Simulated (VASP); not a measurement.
Wanted: the native input for a VASP 6.6.1 run.

* Task: relaxation of cell and atoms
* Functional: PBE
* Dispersion: D3(BJ)
* Potentials or basis: VASP PAW PBE potentials, release 64 (Te, Pd)
* Cutoff: 600 eV
* k mesh: 12 × 12 × 7
* Occupations: methfessel-paxton, width 0.1 eV
* Spin: no spin polarisation
* Further INCAR settings: ALGO = Normal; EDIFF = 1e-07; IBRION = 2; EDIFFG = -0.005; NSW = 90; ISIF = 3

The structure of Te2Pd (Merenskyite) lies in POSCAR:

```
Te2Pd                                   
1.0
    4.0460452076      0.0000000000     -0.0000000000
   -2.0230226038      3.5039779347      0.0000000000
    0.0000000000      0.0000000000      5.0323470144
  Te              Pd            
     2     1
Direct
     0.3333333332999970    0.6666666667000030    0.2727226120992985
     0.6666666667000030    0.3333333332999970    0.7272773879007015
     0.0000000000000000    1.0000000000000000    1.0000000000000000
```

One way to write it, as run:

INCAR

```
PREC     = Accurate       # precision mode
ENCUT    = 600            # plane-wave cutoff, eV
EDIFF    = 1E-7           # SCF threshold, eV
ISMEAR   = 1              # smearing method
SIGMA    = 0.1            # smearing width, eV
LREAL    = False          # projectors in reciprocal space
LASPH    = True           # aspherical terms in the spheres
NELM     = 80             # most SCF steps
ALGO     = Normal         # electronic algorithm
ISIF     = 3              # what is computed and relaxed
LWAVE    = False          # write WAVECAR
LCHARG   = False          # write CHGCAR
GGA      = PE             # functional
IVDW     = 12             # dispersion correction
IBRION   = 2              # ionic algorithm
NSW      = 90             # ionic steps
EDIFFG   = -0.005         # ionic threshold
KPAR     = 4
```

KPOINTS

```
regular mesh
0
Gamma
  12 12 7
```

Potentials or basis: VASP PAW PBE potentials, release 64 (Te, Pd).

Command:

```console
$ cat potpaw_PBE.64/Te/POTCAR potpaw_PBE.64/Pd/POTCAR > POTCAR
$ mpirun -np 4 vasp_std > vasp.out
```

Results of the run:

* Relaxed volume: 23.81 Å³/atom
* Relaxed cell: a = 4.048 Å, b = 4.048 Å, c = 5.035 Å, α = 90.00°, β = 90.00°, γ = 120.00°
* Space group after relaxing (to 0.05 Å): P-3m1 (No. 164)
* Energy gained by relaxing: 0.0 meV/atom
* Ionic steps: 6
* Pressure after relaxing: 0.0 GPa
* Largest force after relaxing: 0.005 eV/Å
* Band gap on the k mesh: none (metal or under the smearing width)
* Dispersion energy per atom: -0.545 eV

Caveat: pairwise dispersion overbinds metals, which lowers pressure and volume.

Run time: 120 s on 4 MPI ranks on Intel(R) Xeon(R) Platinum 8488C (Sapphire Rapids) (shared host), peak memory 0.33 GiB a rank.
